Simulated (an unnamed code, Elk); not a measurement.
# What spin–orbit coupling does to the bands of Tc

```
Tc
1.0
     0.00000    1.95000    1.95000
     1.95000    0.00000    1.95000
     1.95000    1.95000    0.00000
Tc
1
Direct
  0.00000 0.00000 0.00000
```

The geometry is COD entry 1534910, unchecked; take it as a test cell.

Levels of theory: DFT, PBE, all-electron APW+lo, Dirac cores, scalar-relativistic bands (Elk 11.2.3 with local patches); DFT, PBE, all-electron APW+lo, Dirac cores, scalar-relativistic bands with second-variational spin-orbit coupling (Elk 11.2.3 with local patches).

Numerical set-up: a Γ-centred 13×13×13 k mesh, Fermi–Dirac smearing of 0.0544 eV, R·Kmax = 8 on the mean sphere radius, lmax = 10, no spin polarisation; the unnamed code's LAPW agrees with Elk's plain run of this crystal in finding no gap (where the two part, Elk's levels and gaps are left out).

Levels between -4 and 3 eV, each run counted from its own valence-band top where it has a gap, else its Fermi level. Scalar levels are listed once for both spins; with the coupling every spinor state is counted. Levels near the edges of the range can cross them.

Problem. At Γ (0.000, 0.000, 0.000) the scalar-relativistic levels are -1.71 (×3), 0.80 (×2). What are they with spin–orbit coupling?

Solution. -1.78 (×4), -1.61 (×2), 0.81 (×4).

Problem. At L (0.500, 0.500, 0.500) the scalar-relativistic levels are -1.87 (×2), 1.20, 2.73 (×2). What are they with spin–orbit coupling?

Solution. -1.97 (×2), -1.78 (×2), 1.20 (×2), 2.66 (×2), 2.79 (×2).

Wall times: unnamed code, 24 s on one thread of Arm Neoverse V1. Time covers all that its run computed. The unnamed code was a development build.
